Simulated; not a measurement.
Runs of the program on TaNi3. It takes space group Fmmm (No. 69, orthorhombic). Conventional cell: a = 5.093 Å, b = 5.102 Å, c = 7.409 Å, α = 90.00°, β = 90.00°, γ = 90.00°. Around Ta (site symmetry mmm) lie 12 Ni at 2.55 to 2.58 Å. Ni (site symmetry 222) has 8 Ni at 2.55 to 2.58 Å and 4 Ta at 2.58 Å as nearest neighbours. Around Ni (site symmetry mmm) lie 4 Ta at 2.55 Å and 8 Ni at 2.58 Å. The cell comes from a database or a generator and needn't be the stable form of this composition.

```tsv
task	level	cutoff (eV)	basis error allowed	pressure (GPa)	moment (μB)
band structure	LDA	298	0.002 eV/atom	(a)	0.00
band structure	r2SCAN	298	0.002 eV/atom	-0.5	0.00
single point	PBEsol	322	0.001 eV/atom	-2.6	0.00
band structure	PBEsol	298	0.002 eV/atom	-2.6	0.00
```

Alike in all rows: potentials or basis all-electron LAPW, scalar-relativistic; spin collinear, ferromagnetic start; cell as given; k mesh 8 × 8 × 8; smearing fermi-dirac 0.05 eV.

Estimate the missing entries.

(a) -9.7.

Not every run made on this cell is shown here.

Wall times with 4 atoms in the input: PBEsol single point, 71 s; LDA band structure, 81 s; PBEsol band structure, 83 s; r2SCAN band structure, 2 min. They ran on 4 threads of Arm Neoverse V2. This isn't a like-for-like benchmark. The hosts were shared, so the times are rough. The program was a development build.
